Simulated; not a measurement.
Na2Te: the effect of functional

Crystal: Na2Te.

```
CELL_PARAMETERS angstrom
0.00000 3.58235 3.58235
3.58235 0.00000 3.58235
3.58235 3.58235 0.00000
ATOMIC_POSITIONS crystal
Te 0.00000 0.00000 0.00000
Na 0.75000 0.75000 0.75000
Na 0.25000 0.25000 0.25000
```

The cell isn't the ideal one: volume scaled by 0.94.

Alike in all runs:

| Item | Value |
| --- | --- |
| Program | unnamed code |
| Task | single point |
| Potentials or basis | all-electron LAPW, scalar-relativistic |
| Basis error allowed | 0.002 eV/atom |
| k mesh | 6 × 6 × 6 |
| Occupations | fermi-dirac, width 0.05 eV |
| Spin | no spin polarisation |

Problem. One run gave: gap on the mesh 2.11 eV; pressure 0.8 GPa. Which functional did it use?
A. r2SCAN
B. LDA
C. PBEsol

Solution. C.

```csv
functional,cutoff,gap on the mesh (eV),pressure (GPa)
LDA,140 eV (chosen from the basis error),2.00,-0.5
PBEsol,139 eV (chosen from the basis error),2.11,0.8
r2SCAN,140 eV (chosen from the basis error),2.81,1.1
```

Caveats: spin-orbit coupling is left out, which moves the levels of the heavy elements.

Wall time of the runs with 3 atoms in the input: LDA single point, 2.3 s; PBEsol single point, 2.4 s; r2SCAN single point, 3 s. They ran on 2 threads of Arm Neoverse V1. Each time covers all that its run computed. The hosts were shared with other jobs. The program was a development build.
